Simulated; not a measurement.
# BeCo: strain energy, fitted

BeCo, Pm-3m, a = 2.566 Å. The structure is a COD entry; whether it is the stable form wasn't checked. The program: PBEsol, PAW, 420 eV, Γ-centred 20×20×20 mesh on 2 atoms, Gaussian smearing 0.10 eV; collinear spin, largest moment 0.4 μB. Series: uniaxial strain along c, with a, b and atoms relaxed; x is the strain in per cent. y is the free energy over the unstrained cell, V0 = 8.447 Å³/atom.

| x (%) | y (meV/atom) |
| --- | --- |
| -3.0 | ? |
| -2.0 | 2.74 |
| -1.0 | 0.66 |
| 0.0 | 0.00 |
| 1.0 | 0.64 |
| 2.0 | 2.47 |
| 3.0 | 5.39 |

**Question.** Fit y = c2 x² + c3 x³ to the other rows, turn c2 into a modulus, and predict the missing energy.

**Answer.** Least squares on the rows shown. y = 0.6507 x² − 0.01718 x³. In eV per unit strain² c2 is 6.507; this is Young's modulus along the axis (E = ½ Y V0 ε²): 2 × 6.507 × 160.2 / (8.447) = 247 GPa. At x = -3.0 the fit asked for gives 6.32 meV/atom. The run gave 6.36 meV/atom, so the fit is 0.04 meV/atom too low, a small miss on the scale of the series.

Wall time of the runs with 2 atoms in the input, where recorded: PBEsol single point, 17 s on one thread of Arm Neoverse V1; PBEsol cell relaxation (6 runs), 98 s to 1.7 min each on one thread of Arm Neoverse V2. This isn't a like-for-like benchmark. The hosts were shared with other jobs. The program was a development build.
